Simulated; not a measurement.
**Defect calculation, host ZrO2**

All numbers below come from DFT PBE, scalar-relativistic, plane waves, PAW. Run with 420 eV cutoff, 2×2×2 k-mesh, shifted by half a step, Gaussian smearing of 0.01 eV, collinear spin.

Host crystal, relaxed:

```cif
data_structure
_symmetry_space_group_name_H-M 'P 1'
_symmetry_Int_Tables_number 1
_cell_length_a 3.6210
_cell_length_b 3.6210
_cell_length_c 5.2824
_cell_angle_alpha 90.000
_cell_angle_beta 90.000
_cell_angle_gamma 90.000
_cell_volume 69.26
loop_
_atom_site_label
_atom_site_type_symbol
_atom_site_fract_x
_atom_site_fract_y
_atom_site_fract_z
_atom_site_occupancy
Zr1 Zr 0.00000 0.00000 0.00000 1
Zr2 Zr 0.50000 0.50000 0.50000 1
O1 O 0.00000 0.50000 0.30719 1
O2 O 0.00000 0.50000 0.80719 1
O3 O 0.50000 0.00000 0.69281 1
O4 O 0.50000 0.00000 0.19281 1
```

Supercell of 48 atoms, rows in host cell vectors: 2 0 1; 0 -2 -1; 0 2 -1. Atoms relax at the host's cell, keeping the symmetry that the supercell leaves at the site. The cell is small, so energies carry finite-size errors of tenths of an eV. The host's Kohn–Sham gap is 4.03 eV. Atoms are taken from and returned to the elements' standard states.

Starting moments were lost in some runs.

The defect is an interstitial at (0.000, 0.000, 0.500) of the host cell.

| charge | E_f at the valence band top (eV) | moment (μB) | largest move (Å) | atoms near the site |
| --- | --- | --- | --- | --- |
| 0 | 1.52 | 0.00 | 0.17 | 4 O at 1.91 Å, 4 O at 2.50 Å |

Which element is it? Judge by the nearest distance in charge 0 and covalent radii.
A. Li
B. S
C. O
D. Cl
E. Zr

A. The nearest neighbour is O at 1.91 Å, and the summed covalent radii with O are 1.68 Å for Cl, 1.94 Å for Li, 1.32 Å for O, 1.71 Å for S, 2.41 Å for Zr, so Li fits best. Bonds can miss such sums by a tenth of an ångström or more.

Cost: 5 of the runs behind this took 3.3 s to 7.1 min of wall time each (median 11 s), on 1 to 4 threads of AMD EPYC 7R43 (Zen 3), where recorded. Of these: PBE single point (48 atoms), 7.9 s on 4 threads; PBE relaxation (49 atoms), 7.1 min on 4 threads. Launch command of the longest: `dft run input.yaml --threads 4 --pin off --max-ram 6144MiB --backend cpu --events-out ev --progress --plain --runs-dir out`. Each time covers all that its run computed. Some machines were shared, so the times are rough. The program was a development build.
